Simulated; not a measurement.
## Straining TiGa₃

These are results of DFT r2SCAN, scalar-relativistic, plane waves, PAW, not measurements. Run with 500 eV cutoff, 10×10×4 k-mesh, Gaussian smearing of 0.10 eV, no spin polarisation.

Reference structure (relaxed):

```yaml
crystal:
  lattice:
    - [3.76143, 0.00000, 0.00000]
    - [0.00000, 3.76143, 0.00000]
    - [0.00000, 0.00000, 8.73248]
  atoms:
    - { symbol: Ti, position: [0.00000, 0.00000, 0.00000] }
    - { symbol: Ti, position: [0.50000, 0.50000, 0.50000] }
    - { symbol: Ga, position: [0.50000, 0.50000, 0.00000] }
    - { symbol: Ga, position: [0.00000, 0.50000, 0.25000] }
    - { symbol: Ga, position: [0.50000, 0.00000, 0.25000] }
    - { symbol: Ga, position: [0.00000, 0.00000, 0.50000] }
    - { symbol: Ga, position: [0.50000, 0.00000, 0.75000] }
    - { symbol: Ga, position: [0.00000, 0.50000, 0.75000] }
```

Deformation: c alone is stretched, the rest of the cell is held and the atoms relax, all within the symmetry that the strain leaves. Energies are extrapolated to zero smearing.

| strain (%) | ΔE (meV/atom) | a (Å) | b (Å) | c (Å) |
| --- | --- | --- | --- | --- |
| -3.0 | 9.5 | 3.761 | 3.761 | 8.471 |
| -2.0 | 4.1 | 3.761 | 3.761 | 8.558 |
| -1.0 | 0.9 | 3.761 | 3.761 | 8.645 |
| +0.0 | 0.0 | 3.761 | 3.761 | 8.732 |
| +1.0 | 1.0 | 3.761 | 3.761 | 8.820 |
| +2.0 | 3.9 | 3.761 | 3.761 | 8.907 |
| +3.0 | 8.3 | 3.761 | 3.761 | 8.994 |

Q: What stiffness (1/V) d²E/dε² at zero strain does a cubic fit over all points give?

A: A cubic fit gives (1/V) d²E/dε² = 206 GPa at zero strain (the elastic constant along c at held a and b).

Timing: 7 of the runs behind this (r2SCAN single point; inputs of 8 atoms) took 30 s to 1.9 min of wall time each (median 82 s), on one thread of Arm Neoverse V1 or Intel Xeon 6975P-C (Granite Rapids). Launch command: `dft run input.yaml --threads 1 --pin off --max-ram 2560MiB --backend cpu --events-out ev --progress --plain --runs-dir out`. The hosts were shared, so the times are rough. The program was a development build.
